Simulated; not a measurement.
ZrCu:

```
Zr Cu
1.0
     3.25266    0.00000    0.00000
     0.00000    3.25266    0.00000
     0.00000    0.00000    3.25266
Zr Cu
1 1
Direct
  0.50000 0.50000 0.50000
  0.00000 0.00000 0.00000
```

The cell comes from a database or a generator and needn't be the stable form of this composition.

Program: an electronic-structure code. Alike in all runs: potentials or basis all-electron LAPW, scalar-relativistic; no spin polarisation; cell as given.

**Question.** Order these runs on this cell by their pressure, lowest first.
A. level PBE; k mesh 6 × 6 × 6; cutoff (eV) 210; smearing fermi-dirac 0.03 eV; basis error allowed 0.002 eV/atom
B. level PBEsol; k mesh 8 × 8 × 8; cutoff (eV) 226; smearing gaussian 0.1 eV; basis error allowed 0.001 eV/atom
C. level LDA; k mesh 8 × 8 × 8; cutoff (eV) 226; smearing gaussian 0.05 eV; basis error allowed 0.001 eV/atom

**Answer.** C (-7.0 GPa), B (-3.1 GPa), A (2.1 GPa).

Caveats: the k mesh is thin for a metal, which can move the energy by tens of meV per atom (some runs).

Wall times with 2 atoms in the input: PBE single point, 7 s; PBEsol single point, 12 s; LDA band structure, 25 s. They ran on one thread of Intel Xeon at 2.7 GHz. This isn't a like-for-like benchmark. The hosts were shared, so the times are rough. The program was a development build.
